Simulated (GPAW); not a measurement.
# CrSBr (Pmmn) in GPAW: single point with PBEsol

Aim: the single point of CrSBr with PBEsol.

Program: GPAW 26.7.0. These are calculated values, not measurements. Logs are shortened: lines on timing, memory, paths and dates and some standing lists are left out, and cuts for length are marked. The log counts tension as positive stress, the text compression.

### 1 The structure

Symmetry: Pmmn, No. 59, orthorhombic system. The conventional cell has a = 3.540 Å, b = 4.755 Å, c = 8.394 Å, α = 90.00°, β = 90.00°, γ = 90.00°. Br (site symmetry mm2) has 2 Cr at 2.51 Å as nearest neighbours. Cr (site symmetry mm2) is surrounded by 4 S at 2.39 to 2.42 Å and 2 Br at 2.51 Å. S (site symmetry mm2) has 4 Cr at 2.39 to 2.42 Å as nearest neighbours.

The cell is a database's computed one.

### 2 Single point, PBEsol, collinear spin, ferromagnetic start

The input, run.py:

```python
from ase import Atoms
from ase.dft.bandgap import bandgap
from ase.io import write
from ase.units import GPa
from gpaw import GPAW, PW, setup_paths

setup_paths.insert(0, '.')

atoms = Atoms(['Br', 'Br', 'Cr', 'Cr', 'S', 'S'],
              cell=[[3.54045614, 0.0, 0.0],
                    [0.0, 4.75547185, 0.0],
                    [0.0, 0.0, 8.39404235]],
              scaled_positions=[[0.5, 0.5, 0.33404214],
                                [0.0, 0.0, 0.66595786],
                                [0.0, 0.5, 0.1212566],
                                [0.5, 0.0, 0.8787434],
                                [0.0, 0.0, 0.07049857],
                                [0.5, 0.5, 0.92950143]],
              pbc=True)
atoms.set_initial_magnetic_moments([0.0, 0.0, 4.0, 4.0, 0.0, 0.0])

calc = GPAW(mode=PW(450),
            xc='PBEsol',
            kpts={'size': (6, 5, 3), 'gamma': True},
            occupations={'name': 'fermi-dirac', 'width': 0.05},
            nbands=37,
            maxiter=120,
            txt='gpaw.txt')
atoms.calc = calc
energy = atoms.get_potential_energy()
forces = atoms.get_forces()
stress = atoms.get_stress()
calc.write('gs.gpw')
write('result.traj', atoms)
print(f'Energy: {energy:.6f} eV')
print('Forces (eV/A):')
print(forces.round(4))
print('Stress (GPa):', (stress / GPa).round(3))
print('Moments:', calc.get_magnetic_moments().round(3))
print('Fermi level:', round(calc.get_fermi_level(), 4), 'eV')
print(f'Gap: {bandgap(calc)[0]:.4f} eV, direct: {bandgap(calc, direct=True)[0]:.4f} eV')
```

Potentials or basis: PAW data sets generated in the run's folder for this functional, pw.

Command:

```sh
$ gpaw-setup -f PBEsol Br Cr S
$ OMP_NUM_THREADS=1 python run.py
```

gpaw.txt:

```text
__  _  _
 | _ |_)|_||  |
 |__||  | ||/\| - 26.7.0

Input parameters:
  mode=PW(ecut=450.00000000000006),
  kpts=MonkhorstPack(size=(6, 5, 3), gamma=True),
  maxiter=120,
  nbands=37,
  occupations=Occupations(name='fermi-dirac', width=0.05),
  xc=XC(name='PBEsol')

Diagonalizing LCAO Hamiltonian
Converting LCAO to pw mode
    .--------.
   /|        |
  / |  S     |
 *  |        |
 |  |Cr      |
 |  |        |
 Br |        |
 |  |        |
 |  |  Br    |
 |  |        |
 | Cr--------.
 | /        /
 S/        /
 *--------*

Atoms  # Å, Bohr magnetons
|   | symbol |        x |        y |        z |    initial magnetic moments |
|---|--------|----------|----------|----------|-----------------------------|
| 0 |     Br | 1.770228 | 2.377736 | 2.803964 | ( 0.0000,  0.0000,  0.0000) |
| 1 |     Br | 0.000000 | 0.000000 | 5.590078 | ( 0.0000,  0.0000,  0.0000) |
| 2 |     Cr | 0.000000 | 2.377736 | 1.017833 | ( 0.0000,  0.0000,  4.0000) |
| 3 |     Cr | 1.770228 | 0.000000 | 7.376209 | ( 0.0000,  0.0000,  4.0000) |
| 4 |      S | 0.000000 | 0.000000 | 0.591768 | ( 0.0000,  0.0000,  0.0000) |
| 5 |      S | 1.770228 | 2.377736 | 7.802274 | ( 0.0000,  0.0000,  0.0000) |

Unit cell  # Å
| periodic |        x |        y |        z |  lengths |    angles |
|----------|----------|----------|----------|----------|-----------|
|      yes | 3.540456 | 0.000000 | 0.000000 | 3.540456 | 90.000000 |
|      yes | 0.000000 | 4.755472 | 0.000000 | 4.755472 | 90.000000 |
|      yes | 0.000000 | 0.000000 | 8.394042 | 8.394042 | 90.000000 |

Number of symmetries: 4
Symmetry operations  # r_c * U_cc + t_c -> r_c
|   | kind |            matrix            |
|---|------|------------------------------|
| 0 |  E   |  1, 0, 0,  0, 1, 0,  0, 0, 1 |
| 1 |  σ   |  1, 0, 0,  0,-1, 0,  0, 0, 1 |
| 2 |  σ   | -1, 0, 0,  0, 1, 0,  0, 0, 1 |
| 3 |  C2  | -1, 0, 0,  0,-1, 0,  0, 0, 1 |

BZ-sampling:
  Number of BZ points: 90
  Number of IBZ points: 24

  Monkhorst-Pack size: [6, 5, 3]
  Monkhorst-Pack shift: [0.08333333333333333, 0.0, 0.0]

K-points  # in reciprocal-cell coordinates
|     |                                coordinates |     weight |
|-----|--------------------------------------------|------------|
|   0 | (  0.00000000,   0.00000000,   0.00000000) | 0.01111111 |
|   1 | (  0.00000000,   0.00000000,   0.33333333) | 0.02222222 |
|   2 | (  0.00000000,   0.20000000,   0.00000000) | 0.02222222 |
|   3 | (  0.00000000,   0.20000000,   0.33333333) | 0.04444444 |
|   4 | (  0.00000000,   0.40000000,   0.00000000) | 0.02222222 |
|   5 | (  0.00000000,   0.40000000,   0.33333333) | 0.04444444 |
|   6 | (  0.16666667,   0.00000000,   0.00000000) | 0.02222222 |
|   7 | (  0.16666667,   0.00000000,   0.33333333) | 0.04444444 |
|   8 | (  0.16666667,   0.20000000,   0.00000000) | 0.04444444 |
|   9 | (  0.16666667,   0.20000000,   0.33333333) | 0.08888889 |
| ... |                                            |            |
|  23 | (  0.50000000,   0.40000000,   0.33333333) | 0.04444444 |

Plane wave coefficients: 3075
Cutoff: 450.00000000000006 eV

Spin-components: 2 (collinear spins)
Bands:           37
Projectors:      32
Spin-degeneracy: 1
Datatype:        complex128

Parallelization:
  kpt:    1
  domain: 1
  band:   1

Density:
  Valence electrons: 38.0
  Components: 2
  Grid points: [18 24 42]
  Charge: 0.0  # |e|

Potential:
  Grid points: [18 24 42]

species:
  Br:
    name:    Bromine
    Z:       35.0
    valence: 7
    core:    28
    charge:  0.0  # [|e|]
    compensation charges:
      type: gauss
      rc: 0.35  # [Å]
      lmax: 2
    cutoffs:
      filter: 1.98  # [Å]
      core: 2.38  # [Å]
    projectors
    | kind |    occ | energy [eV] | rcut [Å] |
    |------|--------|-------------|----------|
    |   4s |  2.000 |     -20.120 |    1.111 |
    |   4p |  5.000 |      -7.856 |    1.111 |
    |    s |        |       7.091 |    1.111 |
    |    p |        |      19.355 |    1.111 |
    |    d |        |       0.000 |    1.111 |

    Using partial waves for Br as LCAO basis

  Cr:
    name:    Chromium
    Z:       24.0
    valence: 6
    core:    18
    charge:  0.0  # [|e|]
    compensation charges:
      type: gauss
      rc: 0.35  # [Å]
      lmax: 2
    cutoffs:
      filter: 2.14  # [Å]
      core: 3.04  # [Å]
    projectors
    | kind |    occ | energy [eV] | rcut [Å] |
    |------|--------|-------------|----------|
    |   4s |  1.000 |      -4.015 |    1.164 |
    |   4p |  0.000 |      -0.955 |    1.217 |
    |   3d |  5.000 |      -2.928 |    1.111 |
    |    s |        |      23.196 |    1.164 |
    |    p |        |      26.257 |    1.217 |
    |    d |        |      24.283 |    1.111 |

    Using partial waves for Cr as LCAO basis

  S:
    name:    Sulfur
    Z:       16.0
    valence: 6
    core:    10
    charge:  0.0  # [|e|]
    compensation charges:
      type: gauss
      rc: 0.24  # [Å]
      lmax: 2
    cutoffs:
      filter: 1.77  # [Å]
      core: 1.66  # [Å]
    projectors
    | kind |    occ | energy [eV] | rcut [Å] |
    |------|--------|-------------|----------|
    |   3s |  2.000 |     -17.192 |    0.974 |
    |   3p |  4.000 |      -6.978 |    0.979 |
    |    s |        |      10.020 |    0.974 |
    |    p |        |      20.234 |    0.979 |
    |    d |        |       0.000 |    0.900 |

    Using partial waves for S as LCAO basis

Reference energy: -220497.360009  # eV

eigensolver:
  PPCG
  Converge bands: occupied
  niter=2

density mixing:
  MSR1-Mixer
  Pratt-step length: 0.05
  Maximum mixing coefficient: 0.75
  Old densities: 10
  SVD Regularization: 0.005
  Good broyden scale: 1.0
  Trust region scale: 1.0
  Backstep threshold: 4.0
  History deletion threshold: 6.0
  Fourier metric: weight=20.0, sigma=0.015

occupation numbers:
  Fermi-Dirac:
    width: 0.0500  # eV

poisson solver:
  ecut: 3600.0000000000005  # eV

xc functional:
  name: PBEsol with 2 nearest neighbor stencil

convergence criteria:
- Maximum [total energy] change in last 3 cyles: 0.0005 eV / valence electron
- Maximum integral of absolute [dens]ity change: 0.0001 electrons / valence electron
- Maximum integral of absolute [eigenst]ate change: 4e-08 eV^2 / valence electron
maximum number of iterations: 120

SCF iterations
|iter     | |      energy | eigst |  dens |  magmom |
|---------|-|-------------|-------|-------|---------|
|iter:   1| |  -37.300638 | +0.19 |       |  +7.9665|
|iter:   2| |  -36.823215 | -1.44 | -0.80 |  +7.8702|
|iter:   3| |  -36.622771 | -2.25 | -0.90 |  +7.5294|
|iter:   4| |  -36.795470 | -2.47 | -1.05 |  +6.8450|
|iter:   5| |  -36.899694 | -2.87 | -1.32 |  +6.2638|
|iter:   6| |  -36.917847 | -3.29 | -1.75 |  +6.1156|
|iter:   7| |  -36.913993c| -3.64 | -1.91 |  +6.0428|
|iter:   8| |  -36.915973c| -4.14 | -2.29 |  +5.9982|
|iter:   9| |  -36.916263c| -4.96 | -2.62 |  +5.9975|
|iter:  10| |  -36.916421c| -5.61 | -2.90 |  +5.9994|
|iter:  11| |  -36.916452c| -6.20 | -3.32 |  +6.0000|
|iter:  12| |  -36.916454c| -7.13 | -3.80 |  +6.0002|
|iter:  13| |  -36.916453c| -7.72c| -4.40c|  +6.0000|

Converged in 13 steps
Energy contributions relative to reference atoms: (reference = -220497.360009)

Energy contributions:
  Kinetic:          -3.972682
  Coulomb:          -6.628283
  Zero:              0.335003
  External:          0.000000
  Xc:              -26.649725
  Entropy:          -0.001532
  Spinorbit:         0.000000
  ----------------------------
  Free energy:     -36.917219
  Extrapolated:    -36.916453

dipole moment: (-34.047559, -45.732026, 0.000035)  # |e|*Ang

Total magnetic moment: (0.000000, 0.000000, 6.000033)

Local magnetic moments
|        x |        y |         z |
|----------|----------|-----------|
| 0.000000 | 0.000000 |  0.002607 |  # Br   0
| 0.000000 | 0.000000 |  0.002608 |  # Br   1
| 0.000000 | 0.000000 |  2.781260 |  # Cr   2
| 0.000000 | 0.000000 |  2.781260 |  # Cr   3
| 0.000000 | 0.000000 | -0.105488 |  # S    4
| 0.000000 | 0.000000 | -0.105489 |  # S    5

Fermi level: 3.569
Eigenvalues  # (at kpt = [0.000, 0.000, 0.000])
| band index |      eig [eV] | occ [0-1] |      eig [eV] | occ [0-1] |
|------------|---------------|-----------|---------------|-----------|
|          0 |       -11.534 |     1.000 |       -11.493 |     1.000 |
|        ... |               |           |               |           |
|         11 |         0.700 |     1.000 |         1.031 |     1.000 |
|         12 |         1.296 |     1.000 |         1.420 |     1.000 |
|         13 |         1.845 |     1.000 |         2.254 |     1.000 |
|         14 |         1.850 |     1.000 |         2.764 |     1.000 |
|         15 |         2.096 |     1.000 |         2.834 |     1.000 |
|         16 |         2.332 |     1.000 |         4.566 |     0.000 |
|         17 |         2.367 |     1.000 |         4.643 |     0.000 |
|         18 |         2.509 |     1.000 |         4.729 |     0.000 |
|         19 |         2.764 |     1.000 |         5.483 |     0.000 |
|         20 |         3.228 |     0.999 |         5.509 |     0.000 |
|         21 |         3.301 |     0.995 |         5.632 |     0.000 |
|         22 |         3.838 |     0.005 |         5.637 |     0.000 |
|         23 |         3.910 |     0.001 |         5.689 |     0.000 |
|         24 |         5.210 |     0.000 |         6.448 |     0.000 |
|         25 |         5.352 |     0.000 |         6.501 |     0.000 |
|         26 |         8.121 |     0.000 |         8.435 |     0.000 |
|        ... |               |           |               |           |
|         36 |        14.090 |     0.000 |        15.013 |     0.000 |

Gap: 0.264 eV
Transition (v -> c):
  (s=0, k=1, n=21, [0.00, 0.00, 0.33]) -> (s=0, k=1, n=22, [0.00, 0.00, 0.33])
No difference between direct/indirect transitions

Forces  # eV/Ang
|       x |       y |        z |
|---------|---------|----------|
| 0.00000 | 0.00000 | -0.20952 |  # Br   0
| 0.00000 | 0.00000 |  0.20959 |  # Br   1
| 0.00000 | 0.00000 | -0.09579 |  # Cr   2
| 0.00000 | 0.00000 |  0.09577 |  # Cr   3
| 0.00000 | 0.00000 | -0.29031 |  # S    4
| 0.00000 | 0.00000 |  0.29001 |  # S    5

Stress tensor  # eV/Ang^3
|        x |        y |        z |
|----------|----------|----------|
| 0.017568 | 0.000000 | 0.000000 |
| 0.000000 | 0.017410 | 0.000000 |
| 0.000000 | 0.000000 | 0.013892 |

# Writing to gs.gpw (mode='')
```

It took 2.4 min on 1 thread of Arm Neoverse V1, shared host; peak memory 0.28 GiB.

Results:

| Quantity | Value |
| --- | --- |
| Free energy | -36.9172 eV |
| Pressure | -2.6 GPa |
| Largest force | 0.290 eV/Å |
| Band gap on the k mesh | 0.26 eV, direct |
| Net moment | 6.00 μB per cell |
| Site moments | Br +0.00; Cr +2.78; S -0.11 μB |

Forces in eV/Å, atoms in the order of the input:
```
Br   0.000  0.000 -0.210
Br   0.000  0.000  0.210
Cr   0.000  0.000 -0.096
Cr   0.000  0.000  0.096
S    0.000  0.000 -0.290
S    0.000  0.000  0.290
```

Stress tensor (GPa, compression positive):
```
-2.81  0.00  0.00
 0.00 -2.79  0.00
 0.00  0.00 -2.23
```

Caveat: the cutoff is short for stress and forces, so pressures can be off by a GPa or more; an odd mesh through Γ misses points on the zone boundary, where band edges often lie; only a ferromagnetic start was run, and an antiferromagnetic order may lie lower in energy.

### 3 Against experiment

Step 2. The gap isn't set beside the measured one, since this odd mesh misses points on the zone boundary.
